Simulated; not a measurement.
Wanted: the native input for a run.

* Task: single point
* Functional: PBE
* Potentials or basis: built-in PAW
* Cutoff: 420 eV (not typed: the program's choice for these potentials)
* k mesh: 8 × 8 × 5
* Occupations: gaussian, width 0.025 eV
* Spin: no spin polarisation

Crystal: TiAs.

```
As Ti
1.0
     3.68019    0.00000    0.00000
    -1.84009    3.18714    0.00000
     0.00000    0.00000    6.02367
As Ti
2 2
Direct
  0.33333 0.66667 0.25000
  0.66667 0.33333 0.75000
  0.00000 0.00000 0.00000
  0.00000 0.00000 0.50000
```

The cell is a database's computed one.

The input as run:

input.yaml

```yaml
crystal:
  lattice:
    - [3.6801875022, 0.0, 0.0]
    - [-1.8400937511, 3.1871358676, 0.0]
    - [0.0, 0.0, 6.02366704]
  atoms:
    - { symbol: As, position: [0.3333333333, 0.6666666667, 0.25] }
    - { symbol: As, position: [0.6666666667, 0.3333333333, 0.75] }
    - { symbol: Ti, position: [0.0, 0.0, 0.0] }
    - { symbol: Ti, position: [0.0, 0.0, 0.5] }
hamiltonian:
  xc: pbe
  pseudopotentials: { kind: paw }
kpoints:
  mp_grid: { grid: [8, 8, 5] }
scf:
  occupations: { method: gaussian, width: 0.025 }
output:
  forces: true
  stress: true
  eigenvalues: true
```

Potentials or basis: built-in PAW.

Launch:

```bash
$ dft run input.yaml --threads 2 --pin off --max-ram 5632MiB --backend cpu --events-out ev --progress --plain --runs-dir out
```

Results of the run:

```yaml
Pressure: 1.1 GPa
Band_gap_on_the_k_mesh: none (metal or under the smearing width)
```

It took 3.6 s on 2 threads of Intel(R) Xeon(R) Processor @ 2.50GHz (Skylake/Cascade Lake) (shared host), peak memory 0.41 GiB.
